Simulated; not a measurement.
**LaB₂C₂**

Method: PBE, scalar-relativistic; no spin polarisation; PAW, 420 eV, Γ-centred 6×6×6 mesh, 0.05 eV Gaussian smearing. The datasets are the program's generated set soft_2.

```cif
data_structure
_symmetry_space_group_name_H-M 'P4/mbm'
_symmetry_Int_Tables_number 127
_cell_length_a 5.3988
_cell_length_b 5.3988
_cell_length_c 3.9920
_cell_angle_alpha 90.000
_cell_angle_beta 90.000
_cell_angle_gamma 90.000
_cell_volume 116.36
loop_
_atom_site_label
_atom_site_type_symbol
_atom_site_symmetry_multiplicity
_atom_site_Wyckoff_symbol
_atom_site_fract_x
_atom_site_fract_y
_atom_site_fract_z
_atom_site_occupancy
La1 La 2 a 0.00000 0.00000 0.00000 1
B1 B 4 h 0.36204 0.86204 0.50000 1
C1 C 4 h 0.16091 0.66091 0.50000 1
```

The chain of runs began from a cell as deposited in COD, expanded in volume.

The run used a cell of 10 atoms; the mesh refers to it.

```json
{"Volume": "11.64 Å³/atom", "f electrons (orthogonalised atomic orbitals)": "La 0.27", "Formation energy from the elements (0 K, uncorrected)": "-0.44 eV/atom", "Pressure derivative B0′": "4.1"}
```

Q: What does PBE give for the bulk modulus (Birch–Murnaghan)?

A: 148 GPa.

Q: What does PBE give for the band gap?

A: zero (metallic).

**What was measured.** A cell as deposited of tetragonal LaB2C2 (space group P4/mbm), temperature not stated, from the Crystallography Open Database (2001), has a, c = 5.402, 3.959 Å and 11.55 Å³/atom.

**Against experiment.** PBE gives 5.399, 3.992 Å and 11.64 Å³/atom, +0.7 % in volume (+0.2 % in length) from the database's cell. The axes miss by −0.1 %, +0.8 %, so errors cancel in the volume. PBE usually overestimates volumes by a few per cent.

These numbers lack spin–orbit coupling.

Wall-clock times with 10 atoms in the input, where recorded: PBE fixed-volume relaxation (7 runs), 18 to 24 s each; PBE single point, 25 s. They ran on 4 threads of Arm Neoverse N1. Launch command: `dft run input.yaml --threads 4 --pin off --max-ram 8192MiB --backend cpu --events-out ev --progress --plain --runs-dir out`. The times give a sense of scale, and aren't a controlled comparison. The hosts were shared with other jobs. The program was a development build.
